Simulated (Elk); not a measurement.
A run of Elk 11.2.3 (patched build) is set up as follows.

elk.in

```
tasks
  0
  21

xctype
  22

rgkmax
  8.0

gmaxvr
  14.0

lmaxapw
  10

lmaxo
  10

nrmtscf
  1.5

nempty
  8

epspot
  1e-06

epsengy
  1e-05

maxscl
  120

stype
  3

swidth
  0.001837466

tforce
  .true.

plot1d
  8 80
  0.0 0.0 0.0
  0.5 0.0 0.0
  0.3333333333 0.3333333333 0.0
  0.0 0.0 0.0
  0.0 0.0 0.5
  0.5 0.0 0.5
  0.3333333333 0.3333333333 0.5
  0.0 0.0 0.5

sppath
  './'

avec
  8.12582233589 0.00000000000 0.00000000000
  -4.06291116795 7.03716856957 0.00000000000
  0.00000000000 0.00000000000 13.26587739487

atoms
  2
  'Cd.in'
  2
  0.6666666667 0.3333333333 0.5000000000   0.000 0.000 0.000
  0.3333333333 0.6666666667 0.0000000000   0.000 0.000 0.000
  'Se.in'
  2
  0.6666666667 0.3333333333 0.8850000000   0.000 0.000 0.000
  0.3333333333 0.6666666667 0.3850000000   0.000 0.000 0.000

ngridk
  7 7 4
```

Contents of Cd.in:

```
 'Cd'                                       : spsymb
 'cadmium'                                  : spname
  -48.0000                                  : spzn
   204912.7176                              : spmass
  0.288675E-06    2.4000    41.8471    600    : rminsp, rmt, rmaxsp, nrmt
  15                                        : nstsp
   1   0   1   2.00000  T                   : nsp, lsp, ksp, occsp, spcore
   2   0   1   2.00000  T
   2   1   1   2.00000  T
   2   1   2   4.00000  T
   3   0   1   2.00000  T
   3   1   1   2.00000  T
   3   1   2   4.00000  T
   3   2   2   4.00000  T
   3   2   3   6.00000  T
   4   0   1   2.00000  T
   4   1   1   2.00000  F
   4   1   2   4.00000  F
   4   2   2   4.00000  F
   4   2   3   6.00000  F
   5   0   1   2.00000  F
   1                                        : apword
    0.1500   0  F                           : apwe0, apwdm, apwve
   0                                        : nlx
   5                                        : nlorb
   0   2                                    : lorbl, lorbord
    0.1500   0  F                           : lorbe0, lorbdm, lorbve
    0.1500   1  F
   1   2                                    : lorbl, lorbord
    0.1500   0  F                           : lorbe0, lorbdm, lorbve
    0.1500   1  F
   2   2                                    : lorbl, lorbord
    0.1500   0  F                           : lorbe0, lorbdm, lorbve
    0.1500   1  F
   1   2                                    : lorbl, lorbord
    0.1500   0  F                           : lorbe0, lorbdm, lorbve
   -2.3934   0  T
   2   2                                    : lorbl, lorbord
    0.1500   0  F                           : lorbe0, lorbdm, lorbve
   -0.4270   0  T
```

The input Se.in:

```
 'Se'                                       : spsymb
 'selenium'                                 : spname
  -34.0000                                  : spzn
   143935.2749                              : spmass
  0.342997E-06    2.2200    37.1314    500    : rminsp, rmt, rmaxsp, nrmt
  12                                        : nstsp
   1   0   1   2.00000  T                   : nsp, lsp, ksp, occsp, spcore
   2   0   1   2.00000  T
   2   1   1   2.00000  T
   2   1   2   4.00000  T
   3   0   1   2.00000  T
   3   1   1   2.00000  T
   3   1   2   4.00000  T
   3   2   2   4.00000  F
   3   2   3   6.00000  F
   4   0   1   2.00000  F
   4   1   1   2.00000  F
   4   1   2   2.00000  F
   1                                        : apword
    0.1500   0  F                           : apwe0, apwdm, apwve
   0                                        : nlx
   5                                        : nlorb
   0   2                                    : lorbl, lorbord
    0.1500   0  F                           : lorbe0, lorbdm, lorbve
    0.1500   1  F
   1   2                                    : lorbl, lorbord
    0.1500   0  F                           : lorbe0, lorbdm, lorbve
    0.1500   1  F
   2   2                                    : lorbl, lorbord
    0.1500   0  F                           : lorbe0, lorbdm, lorbve
    0.1500   1  F
   2   2                                    : lorbl, lorbord
    0.1500   0  F                           : lorbe0, lorbdm, lorbve
   -1.9444   0  T
   0   2                                    : lorbl, lorbord
    0.1500   0  F                           : lorbe0, lorbdm, lorbve
   -0.6402   0  T
```

Potentials or basis: APW+lo.

Run with:

```sh
$ OMP_NUM_THREADS=4 elk
```

(1) Estimate the band gap along the path.

(2) What does it give for the largest force?

(3) What does it give for the band gap on the k mesh?

Answers

(1) 0.57 eV, direct.

(2) 0.273 eV/Å.

(3) 0.57 eV, direct.

Caveat: forces at this basis size can be off by some per cent; some core charge leaks from the spheres.

**Experimental background.**

From a printed reference work, data compilation, for a bulk crystal of CdSe at 2 K: band gap 1.841 eV.

A measured gap of CdSe is 1.841 eV (2 K; a printed reference work, data compilation); the calculated 0.57 eV misses it by -1.27 eV. So large a miss can be the level of theory's own, or it may mean another phase, state or a wrong row. Spin-orbit coupling on Cd, Se is left out. The value is that of PBEsol, without temperature or zero-point motion. Semilocal functionals fall short of measured gaps as a rule.

Run time: the PBEsol band structure behind this (4 atoms in its input) took 87 s on 4 threads of Arm Neoverse V2. The host was shared with other jobs, which can slow a run.
